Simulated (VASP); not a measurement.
# CuNi (R-3m) in VASP: equation of state, part 2 of 2

VASP 6.6.1. Earlier steps stand in the parts before.

**7. Equation of state, PBE, collinear spin, ferromagnetic start, 11.48 Å³/atom (volume scaled by 1.06)**

INCAR reads:

```
ALGO = Normal
EDIFF = 1E-7
ENCUT = 520
GGA = PE
ISIF = 2
ISMEAR = -1
ISPIN = 2
LASPH = T
LCHARG = F
LMAXMIX = 4
LORBIT = 11
LREAL = F
LWAVE = F
MAGMOM = 0.6 1
NBANDS = 22
NELM = 150
PREC = Accurate
SIGMA = 0.05
```

KPOINTS reads:

```
k-points
0
Gamma
  12 12 12
```

POSCAR reads:

```
CuNi
1.0
    1.2632857092      0.7293583442      4.1513705971
   -1.2632857092      0.7293583442      4.1513705971
    0.0000000000     -1.4587166885      4.1513705971
Cu Ni
1 1
Direct
    0.0000000000      0.0000000000      0.0000000000
    0.5000000000      0.5000000000      0.5000000000
```

Potentials or basis: VASP PAW PBE potentials, release 64 (Cu, Ni).

Command:

```sh
$ cat potpaw_PBE.64/Cu/POTCAR potpaw_PBE.64/Ni/POTCAR > POTCAR
$ mpirun -np 1 vasp_std > vasp.out
```

OUTCAR:

```text
EDIFF = 1E-7
   ENCUT = 520
   GGA = PE
   ISIF = 2
   ISMEAR = -1
   ISPIN = 2
   LASPH = T
   LORBIT = 11
   LREAL = F
   NELM = 150
   PREC = Accurate

 Found    189 irreducible k-points:

 Following reciprocal coordinates:
            Coordinates               Weight
  0.000000  0.000000  0.000000      1.000000
  0.083333 -0.000000  0.000000      6.000000
  0.166667  0.000000  0.000000      6.000000
  0.250000  0.000000  0.000000      6.000000
  0.333333 -0.000000  0.000000      6.000000
  0.416667  0.000000  0.000000      6.000000
   k-points           NKPTS =    189   k-points in BZ     NKDIM =    189   number of bands    NBANDS=     22
   number of dos      NEDOS =    301   number of ions     NIONS =      2
   total plane-waves  NPLWV =  46656
   dimension x,y,z NGX =    36 NGY =   36 NGZ =   36
   dimension x,y,z NGXF=    72 NGYF=   72 NGZF=   72
   ions per type =               1   1
   NGX,Y,Z   is equivalent  to a cutoff of  13.60, 13.60, 13.60 a.u.
   NGXF,Y,Z  is equivalent  to a cutoff of  27.20, 27.20, 27.20 a.u.
 SYSTEM =  unknown system
   PREC   = accura    normal or accurate (medium, high low for compatibility)
   ISTART =      0    job   : 0-new  1-cont  2-samecut
   ICHARG =      2    charge: 1-file 2-atom 10-const
   ISPIN  =      2    spin polarized calculation?
   LNONCOLLINEAR =      F non collinear calculations
   LSORBIT =      F    spin-orbit coupling
   LASPH  =      T    aspherical Exc in radial PAW
   ENCUT  =  520.0 eV  38.22 Ry    6.18 a.u.   8.18  8.18  8.18*2*pi/ulx,y,z
   NELM   =    150;   NELMIN=  2; NELMDL= -5     # of ELM steps
   EDIFF  = 0.1E-06   stopping-criterion for ELM
   LREAL  =      F    real-space projection
   EDIFFG = 0.1E-05   stopping-criterion for IOM
   NSW    =      0    number of steps for IOM
   IBRION =     -1    ionic relax: 0-MD 1-quasi-New 2-CG
   NFREE  =      0    steps in history (QN), initial steepest desc. (CG)
   ISIF   =      2    stress and relaxation
   ISYM   =      2    0-nonsym 1-usesym 2-fastsym
   POTIM  = 0.5000    time-step for ionic-motion
   TEBEG  =    0.0;   TEEND  =   0.0 temperature during run
   PSTRESS=    0.0 pullay stress
   NELECT =      21.0000    total number of electrons
   NUPDOWN=      -1.0000    fix difference up-down
[... 26 lines left out ...]

 Free energy of the ion-electron system (eV)
  ---------------------------------------------------
  ext. energy  EPLUGINS =         0.00000000
  ---------------------------------------------------
  free energy    TOTEN  =        -9.17941232 eV

  energy without entropy =       -9.16705401  energy(sigma->0) =       -9.17323317

 E-fermi :   8.0563     XC(G=0): -12.9105

 val. band max:        8.0535433814   @ k =  -0.4167   0.4167   0.3333
 cond. band min:       8.0721292057   @ k =   0.5000   0.4167   0.2500
 fundamental gap:      0.0185858243
 Fermi energy:         8.0563219181

 spin component 1

 k-point     1 :       0.0000    0.0000    0.0000
  band No.  band energies     occupation
      1      -0.8391      1.00000
      2       3.4743      1.00000
      3       5.3182      1.00000
      4       5.3182      1.00000
      5       5.8696      1.00000
      6       5.8696      1.00000
[... 139 lines left out ...]
     21      37.1767      0.00000
     22      40.5011      0.00000

 [... further k-points ...]

 spin component 2

 k-point     1 :       0.0000    0.0000    0.0000
  band No.  band energies     occupation
      1      -0.8391      1.00000
      2       3.4744      1.00000
      3       5.3182      1.00000
      4       5.3182      1.00000
      5       5.8701      1.00000
      6       5.8701      1.00000
[... 139 lines left out ...]
     21      37.1767      0.00000
     22      40.5012      0.00000

 [... further k-points ...]
[... 5 lines left out ...]
  --------------------------------------------------------------------------------------
  -------------------------------------------------------------------------------------
  Total       -0.3065415     -0.3065415     -0.2157424      0.0000000      0.0000000     -0.0000000
  in kB      -21.4000392    -21.4000392    -15.0612419      0.0000000      0.0000000     -0.0000000
  external PRESSURE =     -19.2871068 kB  Pullay stress =       0.0000000 kB

 VOLUME and BASIS-vectors are now :
 -----------------------------------------------------------------------------
  energy-cutoff  :      520.00
  volume of cell :       22.95
      direct lattice vectors                 reciprocal lattice vectors
     1.263285709  0.729358344  4.151370597     0.395793284  0.228511359  0.080294767
    -1.263285709  0.729358344  4.151370597    -0.395793284  0.228511359  0.080294767
     0.000000000 -1.458716689  4.151370597     0.000000000 -0.457022719  0.080294767

 POSITION                                       TOTAL-FORCE (eV/Angst)
 -----------------------------------------------------------------------------------
      0.00000      0.00000      0.00000         0.000000     -0.000000      0.000000
      0.00000     -0.00000      6.22706         0.000000      0.000000      0.000000
 -----------------------------------------------------------------------------------
    total drift:                                0.000000     -0.000000      0.000000

  FREE ENERGIE OF THE ION-ELECTRON SYSTEM (eV)
  ---------------------------------------------------
  free  energy   TOTEN  =        -9.1794123168 eV

  energy  without entropy=       -9.1670540142  energy(sigma->0) =       -9.17323317

 total charge

# of ion       s       p       d       tot
------------------------------------------
    1        0.451   0.402   9.170  10.023
    2        0.469   0.432   8.346   9.247
--------------------------------------------------
tot          0.919   0.834  17.517  19.269

 magnetization (x)

# of ion       s       p       d       tot
------------------------------------------
    1       -0.000  -0.000  -0.000  -0.000
    2       -0.000  -0.000   0.001   0.001
--------------------------------------------------
tot         -0.000  -0.000   0.001   0.001
```

OSZICAR:

```text
N       E                     dE             d eps       ncg     rms          rms(c)
DAV:   1     0.109934246792E+03    0.10993E+03   -0.94237E+03 18958   0.151E+03
DAV:   2    -0.342601867945E+01   -0.11336E+03   -0.10462E+03 16902   0.249E+02
DAV:   3    -0.109170766520E+02   -0.74911E+01   -0.71943E+01 19238   0.715E+01
DAV:   4    -0.110135570619E+02   -0.96480E-01   -0.96393E-01 19132   0.783E+00
DAV:   5    -0.110164991485E+02   -0.29421E-02   -0.29419E-02 21322   0.138E+00    0.127E+01
DAV:   6    -0.101077051186E+02    0.90879E+00   -0.97786E+00 19804   0.103E+02    0.677E+00
DAV:   7    -0.925619609620E+01    0.85151E+00   -0.20643E+00 21752   0.510E+01    0.358E+00
DAV:   8    -0.920319254931E+01    0.53004E-01   -0.70143E-01 25472   0.234E+01    0.180E+00
DAV:   9    -0.918132307952E+01    0.21869E-01   -0.10363E-01 25388   0.901E+00    0.796E-01
DAV:  10    -0.917793290923E+01    0.33902E-02   -0.11399E-02 26878   0.353E+00    0.304E-01
DAV:  11    -0.917850265455E+01   -0.56975E-03   -0.10998E-03 28050   0.554E-01    0.190E-01
DAV:  12    -0.917909280091E+01   -0.59015E-03   -0.13556E-03 25660   0.688E-01    0.126E-01
DAV:  13    -0.917934123745E+01   -0.24844E-03   -0.91908E-04 26162   0.563E-01    0.399E-02
DAV:  14    -0.917938956437E+01   -0.48327E-04   -0.15252E-04 29148   0.193E-01    0.285E-02
DAV:  15    -0.917941073526E+01   -0.21171E-04   -0.13561E-04 25148   0.204E-01    0.142E-02
DAV:  16    -0.917941238432E+01   -0.16491E-05   -0.14772E-05 27494   0.705E-02    0.495E-03
DAV:  17    -0.917941231683E+01    0.67490E-07   -0.72129E-07 21982   0.938E-03
   1 F= -.91794123E+01 E0= -.91732332E+01  d E =-.123583E-01  mag=     0.0008
```

stdout:

```text
POSCAR found type information on POSCAR CuNi
 POSCAR found :  2 types and       2 ions
 scaLAPACK will be used
 LDA part: xc-table for (Slater+PW92), standard interpolation
 POSCAR, INCAR and KPOINTS ok, starting setup
 FFT: planning ... GRIDC
 FFT: planning ... GRID_SOFT
 FFT: planning ... GRID
 WAVECAR not read
 entering main loop
```

It took 13 min on 1 thread of Intel Xeon Platinum 8488C (Sapphire Rapids), shared host; peak memory 0.35 GiB.

What came out:

- Free energy: -9.1794 eV
- Pressure: -1.9 GPa
- Band gap on the k mesh: none (metal or under the smearing width)
- Net moment: 0.00 μB per cell
- Valence electrons inside the program's atomic spheres: Cu 10.02; Ni 9.25

**8. Equation of state, PBE, collinear spin, ferromagnetic start**

No new run: the results of the series are fitted here.

What came out:

| Item | Value |
| --- | --- |
| Equilibrium volume | 11.34 Å³/atom |
| Bulk modulus at fixed shape and positions | 169 GPa |
| Pressure derivative of the bulk modulus | 4.9 |

Energy against volume, from the lowest point:
| volume (Å³/atom) | energy (meV/atom) |
| --- | --- |
| 10.176 | 77.33 |
| 10.393 | 48.97 |
| 10.609 | 27.79 |
| 10.826 | 13.02 |
| 11.042 | 3.96 |
| 11.259 | 0.00 |
| 11.475 | 0.59 |

Caveat: the cell was scaled at fixed shape and fractional positions, which overstates the stiffness of a crystal with free parameters, most of all of layers and chains.
